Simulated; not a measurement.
# ZnSiP2 (I-42d): notebook

Aim: see how the results for ZnSiP2 move with the level of theory and the settings. Levels: PBEsol, LDA, PBE. Tasks: band structure.

Program: an electronic-structure code. These are calculated values, not measurements. Logs are shortened: lines on timing, memory, paths and dates and some standing lists are left out, and cuts for length are marked.

### Step 1. The crystal as given

The structure is tetragonal, space group I-42d (No. 122). Conventional cell: a = 5.373 Å, b = 5.373 Å, c = 10.460 Å, α = 90.00°, β = 90.00°, γ = 90.00°. Zn (site symmetry -4) has 4 P at 2.36 Å as nearest neighbours. P (site symmetry 2) is surrounded by 2 Si at 2.25 Å and 2 Zn at 2.36 Å. Si (site symmetry -4) has 4 P at 2.25 Å as nearest neighbours.

The cell is a database's computed one.

### Step 2. Band structure, PBEsol

Contents of input.yaml:

```yaml
crystal:
  lattice:
    - [-2.6867032364, 2.6867032364, 5.2300306318]
    - [2.6867032364, -2.6867032364, 5.2300306318]
    - [2.6867032364, 2.6867032364, -5.2300306318]
  atoms:
    - { symbol: Zn, position: [0.75, 0.25, 0.5] }
    - { symbol: Zn, position: [0.0, 0.0, 0.0] }
    - { symbol: P, position: [0.1423012, 0.625, 0.0173012] }
    - { symbol: P, position: [0.6076988, 0.125, 0.9826988] }
    - { symbol: P, position: [0.875, 0.8576988, 0.4826988] }
    - { symbol: P, position: [0.375, 0.3923012, 0.5173012] }
    - { symbol: Si, position: [0.25, 0.75, 0.5] }
    - { symbol: Si, position: [0.5, 0.5, 0.0] }
kpoints:
  mp_grid: { grid: [7, 7, 7] }
  band_path:
    path:
      - [0.0, 0.0, 0.0]
      - [0.0, 0.0, 0.5]
      - [-0.1319474302, 0.1319474302, 0.5]
      - [-0.3159737151, 0.3159737151, 0.3159737151]
      - [0.0, 0.0, 0.0]
      - [0.5, 0.5, -0.5]
      - [0.3159737151, 0.6840262849, -0.3159737151]
      - [0.0, 0.5, 0.0]
    npoints: 12
scf:
  occupations: { method: fermi_dirac, width: 0.05 }
hamiltonian:
  xc: pbesol
  pseudopotentials: { kind: all_electron, lapw: { basis_error: 0.002 } }
output:
  forces: true
  stress: true
  eigenvalues: true
```

Potentials or basis: all-electron LAPW, scalar-relativistic.

On the command line:

```bash
> dft run input.yaml --threads 4 --pin off --max-ram 12288MiB --backend cpu --events-out ev --progress --plain --runs-dir out
```

Log:

```text
Warning: RAYON_NUM_THREADS=4 ignored (pool sized by the plan → 4); use --threads N
LAPW: plane waves up to 8.191 Å⁻¹, error target 2.0e-3 eV per atom; small_component_spin mean_spin; Si in spheres of 1.201 Å, 12 of its electrons in bands, Dirac shells []; P in spheres of 1.053 Å, 13 of its electrons in bands, Dirac shells []; Zn in spheres of 1.309 Å, 20 of its electrons in bands, Dirac shells [] (how accurate: hamiltonian.pseudopotentials.lapw.basis_error, Limitations)
Engine: dft, aarch64-unknown-linux-gnu
Pseudopotentials: kind: all_electron
Pseudopotential: Zn, LAPW, valence charge 20, lapw/all_electron/scalar/gaussian/Zn, Koelling and Harmon's equation, gaussian nucleus
Pseudopotential: P, LAPW, valence charge 13, lapw/all_electron/scalar/gaussian/P, Koelling and Harmon's equation, gaussian nucleus
Pseudopotential: Si, LAPW, valence charge 12, lapw/all_electron/scalar/gaussian/Si, Koelling and Harmon's equation, gaussian nucleus
Functional definition: PBEsol
  exchange = pbesol_x
  correlation = pbesol_c
Crystal: 8 atoms, lattice volume = 151.009 Å³
Basis set: ecut = 255.6238512996335 eV, 1385 PW (Γ), FFT grids on a1+a3, a2+a3, a3, exchange–correlation at level 2
Bands: 70, of which v1, the nominal top of the filled ones, is band 58 counted from 1 (57 counted from 0)
Symmetry: 8 space group operations
Space group: I-42d (ITA 122), of the structure as read, at distance tolerance 5.3e-5 Å
k-points: 40 of 343 (time reversal used)
Non-local potential: Zn, projectors of the file, none
Non-local potential: P, projectors of the file, none
Non-local potential: Si, projectors of the file, none
Initial density: superposition of atomic densities (chi_scale 0.1, normalization cell, long waves kept (reshape's long-wave potential 0.04 eV rms))
Initial wavefunctions: plane waves of lowest kinetic energy (no species holds an atomic orbital)
Functional: x = pbesol(κ = 0.804, μ = 0.12345679012345678), c = pbesol(β = 0.046)
[... 20 lines left out ...]
Entropy (-TS):   -0.000000 eV (-0.000 meV/atom)
Fermi energy:    8.810099 eV
--- Per-component energies (eV) ---
  E_band       = -6599.333086
  E_kinetic    = 152551.445114
  E_xc         = -7392.106641
  E_electrostatic = -295761.032373  (all electrons and nuclei)
  E_smearing   = -0.000000  (= −TS)
  E_closure    = 0.000000  (closes the sum)
  E_atoms      = -150561.501755  (free atoms, spherical and without spin; not in F)
  Σ components = -150601.693901   (vs F -150601.693901, Δ=0.00e0)
  Basis errors (estimates in eV, not in F): energy 7.4e-4 per atom: plane waves 6.6e-4 (4.0e-4 summed), levels above the bands 7.6e-53, relativity 1.3e-8, radial functions 8.0e-5, core shells 6.2e-11; eigenvalues (radial functions only) 2.4e-6; not estimated: angular momenta, meshes, grids; target (lapw.basis_error) 2.0e-3; muffin-tin radii Si 1.201 Å, P 1.053 Å, Zn 1.309 Å
--- Forces (eV/Å), atoms counted from 1 ---
  atom   1  Zn     0.00000000    -0.00000000    -0.00000000
  atom   2  Zn     0.00000000     0.00000000    -0.00000000
  atom   3  P     -0.00000000    -0.16156026     0.00000000
  atom   4  P     -0.00000000     0.16156026     0.00000000
  atom   5  P      0.16156026    -0.00000000     0.00000000
  atom   6  P     -0.16156026     0.00000000    -0.00000000
  atom   7  Si     0.00000000    -0.00000000     0.00000000
  atom   8  Si     0.00000000     0.00000000     0.00000000
  max |Σ_I F_I| component: 2.08e-17 eV/Å
--- Stress (GPa, compression-positive) ---
       -0.721313      -0.000000       0.000000
       -0.000000      -0.721313      -0.000000
        0.000000      -0.000000      -0.673307
  P = ⅓ Tr σ = -0.7053 GPa (-7.053 kbar)
--- Band table (eV; the first three rows and the last of 40) ---
  k-point 0: bands = ["-159.1291", "-159.1291", "-159.1291", "-159.1291", "-125.8280", "-125.8280", "-117.0393", "-117.0393", "-109.8983", "-109.8983", "-109.8983", "-109.8983", "-109.8660", "-109.8660", "-109.8660", "-109.8660", "-109.8281", "-109.8281", "-109.8280", "-109.8280", "-82.1126", "-82.1126", "-82.1126", "-82.1126", "-82.1085", "-82.1085", "-71.3689", "-71.3688", "-71.3519", "-71.3519", "-71.3519", "-71.3519", "-4.8565", "-1.8921", "-1.8817", "-1.8817", "-0.3883", "1.4068", "1.4682", "1.4682", "1.4712", "1.5971", "1.6286", "1.6300", "1.7420", "1.7601", "1.7601", "1.9414", "3.4138", "3.8330", "3.8330", "4.1469", "4.6617", "5.8484", "5.8484", "8.0904", "8.0904", "8.2176", "9.4126", "10.0185", "10.7858", "11.4852", "11.4852", "11.6443", "12.9419", "12.9419", "13.3739", "13.8051", "13.9270", "14.8612"]
  k-point 1: bands = ["-159.1291", "-159.1291", "-159.1291", "-159.1291", "-125.8280", "-125.8280", "-117.0393", "-117.0393", "-109.8983", "-109.8983", "-109.8983", "-109.8983", "-109.8660", "-109.8660", "-109.8660", "-109.8660", "-109.8281", "-109.8281", "-109.8280", "-109.8280", "-82.1126", "-82.1126", "-82.1126", "-82.1126", "-82.1085", "-82.1085", "-71.3689", "-71.3688", "-71.3519", "-71.3519", "-71.3519", "-71.3519", "-4.7119", "-2.1775", "-2.0388", "-1.9017", "-0.1349", "1.3154", "1.4192", "1.4639", "1.4981", "1.5574", "1.5721", "1.6632", "1.6890", "1.7683", "1.8014", "2.0398", "3.2926", "3.9258", "3.9754", "4.5662", "4.6800", "5.7561", "6.1023", "7.0031", "7.7065", "8.0316", "9.7888", "11.0547", "11.1124", "11.4998", "11.8120", "12.2185", "12.5158", "12.5239", "13.3180", "13.5861", "14.5754", "14.7306"]
  k-point 2: bands = ["-159.1291", "-159.1291", "-159.1291", "-159.1291", "-125.8280", "-125.8280", "-117.0393", "-117.0393", "-109.8983", "-109.8983", "-109.8983", "-109.8983", "-109.8660", "-109.8660", "-109.8660", "-109.8660", "-109.8281", "-109.8281", "-109.8281", "-109.8281", "-82.1126", "-82.1126", "-82.1126", "-82.1126", "-82.1085", "-82.1085", "-71.3689", "-71.3688", "-71.3519", "-71.3519", "-71.3519", "-71.3519", "-4.3068", "-2.6928", "-2.3175", "-2.0143", "0.3338", "1.1510", "1.4275", "1.4596", "1.5149", "1.5216", "1.5484", "1.6326", "1.6829", "1.7264", "1.8226", "1.8812", "2.9441", "3.6803", "4.8110", "4.9443", "5.4915", "5.5685", "6.3696", "6.5545", "7.0555", "7.8597", "10.2914", "11.0579", "11.2206", "11.9314", "12.1037", "12.3635", "12.8332", "12.8669", "13.5987", "13.9473", "14.2084", "14.3934"]
  k-point 39: bands = ["-159.1291", "-159.1291", "-159.1291", "-159.1291", "-125.8280", "-125.8280", "-117.0393", "-117.0393", "-109.8983", "-109.8983", "-109.8983", "-109.8983", "-109.8660", "-109.8660", "-109.8660", "-109.8660", "-109.8281", "-109.8281", "-109.8281", "-109.8281", "-82.1126", "-82.1126", "-82.1126", "-82.1126", "-82.1085", "-82.1085", "-71.3689", "-71.3689", "-71.3520", "-71.3520", "-71.3519", "-71.3519", "-3.8349", "-3.7941", "-2.1286", "-1.9209", "0.8452", "0.8962", "1.4325", "1.4568", "1.5105", "1.5311", "1.5883", "1.6219", "1.6625", "1.6969", "1.9068", "2.2199", "4.1262", "4.1304", "4.5276", "4.7133", "5.6299", "5.9801", "6.1495", "6.6333", "6.7913", "7.2098", "9.4908", "9.9201", "10.2139", "10.2506", "11.0871", "11.1538", "12.2054", "12.2497", "13.9456", "14.1562", "14.5191", "14.9216"]
```

bands.tsv:

```text
[... 99 lines left out ...]
```

Wall time 83 s (4 threads of Arm Neoverse V1, shared host); peak memory 0.98 GiB.

Results:

- Free energy: -150601.6939 eV
- Pressure: -0.7 GPa
- Largest force: 0.162 eV/Å
- Band gap on the k mesh: 1.19 eV, direct
- Band gap along the path: 1.20 eV, direct

Forces on the atoms (eV/Å):
```
Zn   0.000  0.000  0.000
Zn   0.000  0.000  0.000
P    0.000 -0.162  0.000
P    0.000  0.162  0.000
P    0.162  0.000  0.000
P   -0.162  0.000  0.000
Si   0.000  0.000  0.000
Si   0.000  0.000  0.000
```

Levels at the corners of the path, in eV from the valence-band top:
| point | band 54 | band 55 | band 56 | band 57 | band 58 | band 59 | band 60 | band 61 | band 62 | band 63 |
| --- | --- | --- | --- | --- | --- | --- | --- | --- | --- | --- |
| Γ | -2.37 | -2.37 | -0.13 | -0.13 | 0.00 | 1.20 | 1.80 | 2.57 | 3.27 | 3.27 |
| X | -1.84 | -1.04 | -1.04 | -0.56 | -0.56 | 1.93 | 1.93 | 3.09 | 3.09 | 3.84 |
| Y | -2.24 | -1.15 | -1.15 | -0.91 | -0.91 | 2.25 | 2.25 | 3.46 | 3.46 | 3.71 |
| S | -2.93 | -2.23 | -2.05 | -1.02 | -0.59 | 1.56 | 2.80 | 2.88 | 3.10 | 4.31 |
| Γ | -2.37 | -2.37 | -0.13 | -0.13 | 0.00 | 1.20 | 1.80 | 2.57 | 3.27 | 3.27 |
| Z | -2.19 | -1.90 | -1.90 | -1.13 | -1.13 | 1.42 | 1.42 | 1.63 | 1.63 | 2.48 |
| S1 | -2.93 | -2.23 | -2.05 | -1.02 | -0.59 | 1.56 | 2.80 | 2.88 | 3.10 | 4.31 |
| N | -2.75 | -2.19 | -1.78 | -1.47 | -0.81 | 2.69 | 2.81 | 2.94 | 4.13 | 4.23 |

### Step 3. Band structure, LDA

Edit input.yaml of step 2 so:

```diff
@@ -30,3 +30,3 @@
 hamiltonian:
-  xc: pbesol
+  xc: lda
   pseudopotentials: { kind: all_electron, lapw: { basis_error: 0.002 } }
```

Potentials or basis: all-electron LAPW, scalar-relativistic.

On the command line:

```bash
> dft run input.yaml --threads 4 --pin off --max-ram 12288MiB --backend cpu --events-out ev --progress --plain --runs-dir out
```

Log:

```text
Warning: RAYON_NUM_THREADS=4 ignored (pool sized by the plan → 4); use --threads N
LAPW: plane waves up to 8.199 Å⁻¹, error target 2.0e-3 eV per atom; small_component_spin mean_spin; Si in spheres of 1.200 Å, 12 of its electrons in bands, Dirac shells []; P in spheres of 1.053 Å, 13 of its electrons in bands, Dirac shells []; Zn in spheres of 1.309 Å, 20 of its electrons in bands, Dirac shells [] (how accurate: hamiltonian.pseudopotentials.lapw.basis_error, Limitations)
[... 70 lines left out ...]
  k-point 2: bands = ["-158.6975", "-158.6975", "-158.6975", "-158.6975", "-125.4479", "-125.4479", "-116.7335", "-116.7335", "-110.0741", "-110.0741", "-110.0741", "-110.0741", "-110.0408", "-110.0408", "-110.0408", "-110.0408", "-110.0016", "-110.0016", "-110.0016", "-110.0016", "-82.2989", "-82.2989", "-82.2989", "-82.2989", "-82.2949", "-82.2949", "-71.3680", "-71.3679", "-71.3512", "-71.3512", "-71.3512", "-71.3512", "-4.4286", "-2.8206", "-2.4467", "-2.1441", "0.1854", "0.9358", "1.1798", "1.2069", "1.2729", "1.2803", "1.2987", "1.3804", "1.4287", "1.4759", "1.5772", "1.6783", "2.7825", "3.5477", "4.6686", "4.7933", "5.3423", "5.4216", "6.2298", "6.4128", "6.9152", "7.7170", "10.1343", "10.8750", "11.0454", "11.7780", "11.9557", "12.1751", "12.6520", "12.6894", "13.4321", "13.7670", "14.0433", "14.2294"]
  k-point 39: bands = ["-158.6975", "-158.6975", "-158.6975", "-158.6975", "-125.4479", "-125.4479", "-116.7335", "-116.7335", "-110.0741", "-110.0741", "-110.0741", "-110.0741", "-110.0408", "-110.0408", "-110.0408", "-110.0408", "-110.0016", "-110.0016", "-110.0016", "-110.0016", "-82.2989", "-82.2989", "-82.2989", "-82.2989", "-82.2949", "-82.2949", "-71.3679", "-71.3679", "-71.3513", "-71.3512", "-71.3512", "-71.3512", "-3.9581", "-3.9176", "-2.2570", "-2.0502", "0.6594", "0.6962", "1.1855", "1.2097", "1.2585", "1.2793", "1.3362", "1.3750", "1.4063", "1.4395", "1.6805", "2.0153", "3.9771", "3.9781", "4.3967", "4.5786", "5.4873", "5.8348", "6.0081", "6.4906", "6.6500", "7.0672", "9.3420", "9.7726", "10.0559", "10.0939", "10.9150", "10.9786", "12.0298", "12.0757", "13.7785", "13.9860", "14.3431", "14.7443"]
```

It took 84 s on 4 threads of Arm Neoverse V1, shared host; peak memory 1 GiB.

Results:

```yaml
Free_energy: -150451.0000 eV
Pressure: -2.8 GPa
Largest_force: 0.220 eV/Å
Band_gap_on_the_k_mesh: 1.19 eV, direct
Band_gap_along_the_path: 1.19 eV, direct
```

Forces on the atoms (eV/Å):
```
Zn   0.000  0.000  0.000
Zn   0.000  0.000  0.000
P    0.000 -0.220  0.000
P    0.000  0.220  0.000
P    0.220  0.000  0.000
P   -0.220  0.000  0.000
Si   0.000  0.000  0.000
Si   0.000  0.000  0.000
```

Levels at the corners of the path, in eV from the valence-band top:
| point | band 56 | band 57 | band 58 | band 59 | band 60 | band 61 |
| --- | --- | --- | --- | --- | --- | --- |
| Γ | -0.13 | -0.13 | 0.00 | 1.19 | 1.77 | 2.46 |
| X | -1.04 | -0.56 | -0.56 | 1.87 | 1.87 | 3.06 |
| Y | -1.15 | -0.92 | -0.92 | 2.20 | 2.20 | 3.44 |
| S | -2.05 | -1.02 | -0.59 | 1.55 | 2.78 | 2.87 |
| Γ | -0.13 | -0.13 | 0.00 | 1.19 | 1.77 | 2.46 |
| Z | -1.90 | -1.13 | -1.13 | 1.41 | 1.41 | 1.61 |
| S1 | -2.05 | -1.02 | -0.59 | 1.55 | 2.78 | 2.87 |
| N | -1.78 | -1.47 | -0.80 | 2.68 | 2.80 | 2.90 |

### Step 4. Band structure, PBE

Edit input.yaml of step 3 so:

```diff
@@ -30,3 +30,3 @@
 hamiltonian:
-  xc: lda
+  xc: pbe
   pseudopotentials: { kind: all_electron, lapw: { basis_error: 0.002 } }
```

On the command line:

```bash
> dft run input.yaml --threads 4 --pin off --max-ram 12288MiB --backend cpu --events-out ev --progress --plain --runs-dir out
```

It took 89 s on 4 threads of Arm Neoverse V1, shared host; peak memory 1 GiB.

The run converged. Its results:

```
Free energy             : -150769.1315 eV
Pressure                : 2.2 GPa
Largest force           : 0.056 eV/Å
Band gap on the k mesh  : 1.31 eV, direct
Band gap along the path : 1.31 eV, direct
```

Forces on the atoms (eV/Å):
```
Zn   0.000  0.000  0.000
Zn   0.000  0.000  0.000
P    0.000 -0.056  0.000
P    0.000  0.056  0.000
P    0.056  0.000  0.000
P   -0.056  0.000  0.000
Si   0.000  0.000  0.000
Si   0.000  0.000  0.000
```

Stress tensor (GPa, compression positive):
```
2.23 0.00 0.00
0.00 2.23 0.00
0.00 0.00 2.15
```

Levels at the corners of the path, in eV from the valence-band top:
| point | band 54 | band 55 | band 56 | band 57 | band 58 | band 59 | band 60 | band 61 | band 62 | band 63 |
| --- | --- | --- | --- | --- | --- | --- | --- | --- | --- | --- |
| Γ | -2.34 | -2.34 | -0.13 | -0.13 | 0.00 | 1.31 | 1.90 | 2.64 | 3.31 | 3.31 |
| X | -1.84 | -1.04 | -1.04 | -0.55 | -0.55 | 2.00 | 2.00 | 3.16 | 3.16 | 3.89 |
| Y | -2.22 | -1.14 | -1.14 | -0.90 | -0.90 | 2.31 | 2.31 | 3.52 | 3.52 | 3.76 |
| S | -2.90 | -2.21 | -2.03 | -1.01 | -0.58 | 1.65 | 2.86 | 2.97 | 3.15 | 4.38 |
| Γ | -2.34 | -2.34 | -0.13 | -0.13 | 0.00 | 1.31 | 1.90 | 2.64 | 3.31 | 3.31 |
| Z | -2.17 | -1.89 | -1.89 | -1.11 | -1.11 | 1.53 | 1.53 | 1.72 | 1.72 | 2.57 |
| S1 | -2.90 | -2.21 | -2.03 | -1.01 | -0.58 | 1.65 | 2.86 | 2.97 | 3.15 | 4.38 |
| N | -2.73 | -2.17 | -1.75 | -1.45 | -0.79 | 2.75 | 2.87 | 2.98 | 4.22 | 4.32 |

### Step 5. Overview

```tsv
level	cutoff (eV)	gap on the mesh (eV)	pressure (GPa)	largest force (eV/Å)
PBEsol	256	1.19	-0.7	0.16
LDA	256	1.19	-2.8	0.22
PBE	255	1.31	2.2	0.06
```

Alike in all rows: task band structure; potentials or basis all-electron LAPW, scalar-relativistic; no spin polarisation; cell as given; k mesh 7 × 7 × 7; smearing fermi-dirac 0.05 eV; basis error allowed 0.002 eV/atom.

On the cell as given the gap runs from 1.19 eV (LDA) to 1.31 eV (PBE). The pressure there spans -2.8 GPa (LDA) to 2.2 GPa (PBE); a positive pressure means that this level wants a larger cell, a negative one a smaller.

Compare energies only between runs with the same functional and basis.
